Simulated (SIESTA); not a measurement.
# MgTe in SIESTA: the effect of functional

Crystal: MgTe.

```
Te Mg
1.0
     4.52000    0.00000    0.00000
    -2.26000    3.91443    0.00000
     0.00000    0.00000    7.33000
Te Mg
2 2
Cartesian
  2.2600 1.3048 6.4870
  0.0000 2.6096 2.8220
  2.2600 1.3048 3.6650
  0.0000 2.6096 0.0000
```

Alike in all runs:

| Item | Value |
| --- | --- |
| Program | SIESTA 5.4.2 |
| Task | single point |
| Basis | DZP (energy shift 0.003 Ry; two zetas on semicore shells) |
| Grid cutoff | 800 Ry |
| Energy shift | 0.003 Ry |
| k mesh | 7 × 7 × 4 |
| Occupations | fermi-dirac, width 0.05 eV |
| Spin | no spin polarisation |

```csv
functional,potentials or basis,gap on the mesh (eV),pressure (GPa)
LDA,PseudoDojo 0.4 standard (LDA files),2.35,0.4
PBEsol,PseudoDojo 0.4 standard (PBEsol files),2.45,1.7
AM05,PseudoDojo 0.4 standard (PBEsol files),?,?
WC,PseudoDojo 0.4 standard (PBEsol files),2.45,1.8
PBE,PseudoDojo 0.4 standard (PBE files),2.54,2.9
PW91,PseudoDojo 0.4 standard (PBE files),2.53,2.9
revPBE,PseudoDojo 0.4 standard (PBE files),2.66,3.9
RPBE,PseudoDojo 0.4 standard (PBE files),2.68,4.1
BLYP,PseudoDojo 0.4 standard (PBE files),2.64,4.1
```

**Question.** What does the run with functional AM05 give?

**Answer.** gap on the mesh 2.52 eV; pressure 2.1 GPa.

Caveats: spin-orbit coupling is left out, which moves the levels of the heavy elements; an odd mesh through Γ misses points on the zone boundary, where band edges often lie; the basis of atomic orbitals isn't converged, which shifts pressures, moduli and gaps; the potentials were made for another functional, which shifts forces and pressure (some runs).

Cost: 9 timed runs behind this (inputs of 4 atoms) took 47 to 60 s of wall time each (median 56 s), on one thread of AMD EPYC 7R43 (Zen 3). For example: LDA single point, 47 s; WC single point, 55 s; AM05 single point, 55 s; PBE single point, 57 s; revPBE single point, 57 s; PW91 single point, 60 s. This isn't a like-for-like benchmark. The hosts were shared, so the times are rough.
